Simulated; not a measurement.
Response of TiOs to small distortions

```
CELL_PARAMETERS angstrom
3.08000 0.00000 0.00000
0.00000 3.08000 0.00000
0.00000 0.00000 3.08000
ATOMIC_POSITIONS crystal
Ti 0.50000 0.50000 0.50000
Os 0.00000 0.00000 0.00000
```

Atoms are numbered in the order listed.

The cell is COD entry 1537945, as deposited and not checked against the literature; nothing was relaxed.

Spin–orbit coupling is left out, though it moves levels of the heavy atoms by tenths of an eV or more.

Level of theory: DFT, PBE, all-electron LAPW, scalar-relativistic.

Numerical set-up: a Γ-centred 13×13×13 k mesh, Fermi–Dirac smearing of 0.03 eV, basis error target 0.5 meV/atom, no spin polarisation.

The unchanged cell is at 3.52 GPa, so energy changes include a term −P ΔV where the volume moves.

In a metal, stresses and small energies carry noise from the k mesh.

x, y and z are the Cartesian axes of the cell as listed; fractional coordinates follow a strain, and an engineering shear is twice the off-diagonal strain component.

With this change (z strained by +3 % at fixed volume), what becomes of the energy and stress?

Energy change +19 meV/atom; stress change (xx, yy, zz, yz, xz, xy) 4.70, 4.70, -8.71, 0.00, 0.00, 0.00 GPa, compression positive.

With x and y strained by +4 %, z held: energy change +58 meV/atom; stress change (xx, yy, zz, yz, xz, xy) -20.88, -20.88, -9.66, 0.00, 0.00, 0.00 GPa, compression positive.

With atom 2 (Os) moved by (0.2000, 0.0000, 0.0000) Å: energy change +78 meV/atom; stress change (xx, yy, zz, yz, xz, xy) 2.35, 3.98, 3.98, 0.00, 0.00, 0.00 GPa, compression positive; change of the force on Os2 (-1.556, 0.000, 0.000) eV/Å.

What force constant does this one finite step give for Os2 along its displacement (all its periodic images move with it)?

k = −ΔF·u/|u|² = 7.78 eV/Å², so the force pulls the atom back.

Run times: 4 timed runs behind this (inputs of 2 atoms) needed 47 s to 3.2 min of wall time each, on one thread of Intel Xeon Platinum 8488C (Sapphire Rapids), where recorded. Launch command: `dft run input.yaml --threads 1 --pin off --max-ram 2048MiB --backend cpu --events-out ev --progress --plain --runs-dir out`. Some hosts were shared with other jobs. The program was a development build.
